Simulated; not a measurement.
Mo2N:

```
Mo N
1.0
    -2.10000    2.10000    4.00000
     2.10000   -2.10000    4.00000
     2.10000    2.10000   -4.00000
Mo N
4 2
Direct
  0.74200 0.74200 0.00000
  0.49200 0.99200 0.50000
  0.00800 0.50800 0.50000
  0.25800 0.25800 0.00000
  0.75000 0.25000 0.50000
  0.00000 0.00000 0.00000
```

Below is the output of the program for this cell. Logs are shortened: lines on timing, memory, paths and dates and some standing lists are left out, and cuts for length are marked.

```text
Warning: RAYON_NUM_THREADS=2 ignored (pool sized by the plan → 2); use --threads N
scf.n_extra_bands = 15 over 33 filled bands (N_el = 66.0): the run solves 48 bands
Engine: dft, aarch64-unknown-linux-gnu
Pseudopotentials: kind: paw
Pseudopotential: Mo, paw, valence charge 14, recommended cutoff 420 eV (normal), Mo.paw
Pseudopotential: N, paw, valence charge 5, recommended cutoff 420 eV (normal), N.paw
Functional definition: PBE
  parameter kappa = 0.804
  parameter beta = 0.06672455060314922
  exchange = pbe_x(kappa = kappa, mu = beta*pi^2/3)
  correlation = pbe_c(beta = beta)
Crystal: 6 atoms, lattice volume = 70.560 Å³
Basis set: ecut = 420 eV, 1345 PW (Γ), exchange–correlation on 72×72×72 points (8 copies of the dense FFT grid, shifted against one another)
Bands: 48, of which v1, the nominal top of the filled ones, is band 33 counted from 1 (32 counted from 0)
Symmetry: 16 space group operations
Space group: I41/amd (ITA 141), of the structure as read, at distance tolerance 4.1e-5 Å
k-points: 75 of 729
Non-local potential: Mo, projectors of the file, l = 0: 3, l = 1: 2, l = 2: 2, l = 3: 1
Non-local potential: N, projectors of the file, l = 0: 2, l = 1: 2, l = 2: 1
PAW form: soft (Blöchl's): semilocal exchange-correlation on the pseudo side does not see the compensation charge
[... 16 lines left out ...]
Free energy (F): -20593.644862 eV
Harris-Foulkes:  -20593.644862 eV  (|F-HF|=4.47e-9)
Internal energy: -20593.611354 eV  (E = F + TS)
E sigma→0 (E₀):  -20593.628108 eV
Entropy (-TS):   -0.033507 eV (-5.585 meV/atom)
Fermi energy:    21.476117 eV
--- Per-component energies (eV) ---
  E_band       = -129.482459
  E_kinetic    = 2038.362104
  E_local      = -3359.642462  (includes V_loc(G=0)·N_el)
  E_nonlocal   = 661.724029
  E_hartree    = 1109.065856
  E_xc         = -857.877110
  E_vxc        = -1074.175454  (∫ρ·V_xc dr)
  E_paw        = -13059.778473  (= ΣΔE_a)
  E_vpaw       = -613.883658  (= ΣTr[D̂ρ^β])
  E_aug_tail   = 0.000476  (compensation charges beyond the density's cutoff)
  E_ewald      = -7125.465775
  E_smearing   = -0.033507  (= −TS)
  E_closure    = 0.000000  (closes the sum)
  Σ components = -20593.644862   (vs F -20593.644862, Δ=0.00e0)
--- Forces (eV/Å), atoms counted from 1 ---
  atom   1  Mo     0.00000000     0.00000000    -0.38278915
  atom   2  Mo    -0.00000000     0.00000000    -0.38278915
  atom   3  Mo     0.00000000     0.00000000     0.38278915
  atom   4  Mo    -0.00000000     0.00000000     0.38278915
  atom   5  N     -0.00000000     0.00000000     0.00000000
  atom   6  N      0.00000000     0.00000000     0.00000000
  max |Σ_I F_I| component: 1.67e-16 eV/Å
--- Stress (GPa, compression-positive) ---
       10.489124       0.000000       0.000000
        0.000000      10.489124      -0.000000
       -0.000000       0.000000      10.895939
  P = ⅓ Tr σ = 10.6247 GPa (106.247 kbar)
--- Band table (eV; the first three rows and the last of 75) ---
  k-point 0: bands = ["-40.2721", "-40.0635", "-40.0587", "-40.0293", "-14.8496", "-14.5988", "-14.5988", "-14.5723", "-14.5723", "-14.3162", "-14.3030", "-14.1093", "-14.1093", "-13.8733", "-13.6843", "-13.6843", "3.7320", "4.2373", "14.5007", "15.4978", "15.4978", "15.6346", "15.9571", "15.9868", "15.9868", "16.1787", "16.9036", "19.2979", "19.2979", "19.8849", "20.6147", "20.6147", "20.8068", "20.8068", "21.1958", "21.7484", "23.2661", "23.6981", "24.0687", "24.1550", "24.3892", "24.3892", "24.8994", "25.6183", "25.9963", "28.2965", "30.7602", "30.7602"]
  k-point 1: bands = ["-40.2597", "-40.0686", "-40.0640", "-40.0313", "-14.8182", "-14.6827", "-14.6714", "-14.5537", "-14.5207", "-14.3050", "-14.2480", "-14.0846", "-14.0801", "-13.8977", "-13.7430", "-13.6860", "3.9080", "4.3846", "14.3410", "14.8075", "15.0898", "15.5704", "15.7138", "15.7864", "16.2097", "16.6436", "17.1471", "19.1739", "19.4223", "19.6733", "19.9899", "20.5099", "20.8277", "20.8484", "22.1599", "22.1966", "22.7197", "23.6128", "23.9109", "24.1102", "24.2122", "24.8393", "25.1194", "25.7949", "26.2573", "28.7970", "30.0575", "30.5680"]
  k-point 2: bands = ["-40.2257", "-40.0813", "-40.0775", "-40.0391", "-14.8385", "-14.8352", "-14.7270", "-14.4425", "-14.3938", "-14.3784", "-14.2005", "-14.0051", "-14.0034", "-13.9611", "-13.8546", "-13.6906", "4.3793", "4.7745", "13.8566", "13.8683", "14.3944", "14.7688", "14.9543", "15.4065", "16.8706", "17.2754", "18.0067", "18.8985", "19.3976", "19.5824", "19.7952", "20.0962", "21.1570", "21.5028", "21.6291", "22.7223", "22.8085", "23.0237", "23.7465", "24.0461", "24.6533", "25.6569", "25.8757", "25.9741", "26.9757", "28.6482", "29.9371", "30.1914"]
  k-point 74: bands = ["-40.1511", "-40.1507", "-40.0657", "-40.0584", "-14.8433", "-14.8411", "-14.4775", "-14.4288", "-14.3608", "-14.3105", "-14.2911", "-14.2587", "-13.9813", "-13.9483", "-13.7708", "-13.7664", "4.1160", "4.1245", "14.5367", "14.7088", "15.4804", "15.5638", "16.3771", "16.3938", "16.4325", "16.6961", "16.8482", "16.8532", "17.9178", "18.1666", "21.4997", "21.5070", "21.5503", "21.5642", "22.3325", "22.4391", "23.2724", "23.5733", "23.9163", "24.0876", "24.1626", "24.6329", "25.0271", "25.2463", "26.5350", "26.6388", "28.0014", "28.5096"]
```

Task: What input gives this log?

Result: Band structure with PBE, no spin polarisation. The files as run (others can give the same):

input.yaml
```yaml
crystal:
  lattice:
    - [-2.1, 2.1, 4.0]
    - [2.1, -2.1, 4.0]
    - [2.1, 2.1, -4.0]
  atoms:
    - { symbol: Mo, position: [0.742, 0.742, 0.0] }
    - { symbol: Mo, position: [0.492, 0.992, 0.5] }
    - { symbol: Mo, position: [0.008, 0.508, 0.5] }
    - { symbol: Mo, position: [0.258, 0.258, 0.0] }
    - { symbol: "N", position: [0.75, 0.25, 0.5] }
    - { symbol: "N", position: [0.0, 0.0, 0.0] }
hamiltonian:
  xc: pbe
  pseudopotentials: { kind: paw }
kpoints:
  mp_grid: { grid: [9, 9, 9] }
  band_path:
    path:
      - [[0.0, 0.0, 0.0], [0.0, 0.0, 0.5], [-0.1378125, 0.1378125, 0.5], [-0.31890625, 0.31890625, 0.31890625], [0.0, 0.0, 0.0], [0.5, 0.5, -0.5], [0.31890625, 0.68109375, -0.31890625], [0.0, 0.5, 0.0], [0.25, 0.25, 0.25], [0.5, 0.5, -0.1378125], [0.5, 0.5, -0.5]]
      - [[0.0, 0.0, 0.5], [0.25, 0.25, 0.25]]
    npoints: 14
scf:
  occupations: { method: fermi_dirac, width: 0.05 }
  n_extra_bands: 15
output:
  forces: true
  stress: true
  eigenvalues: true
  fatbands: true
```

Potentials or basis: built-in PAW.
The run is started by
```console
$ dft run input.yaml --threads 2 --pin off --max-ram 5632MiB --backend cpu --events-out ev --progress --plain --runs-dir out
```

The PBE band structure behind this (6 atoms in its input) needed 19 s of wall time on 2 threads of Arm Neoverse V1, with a peak memory of 0.49 GiB. The host was shared, so the time is rough. The program was a development build.
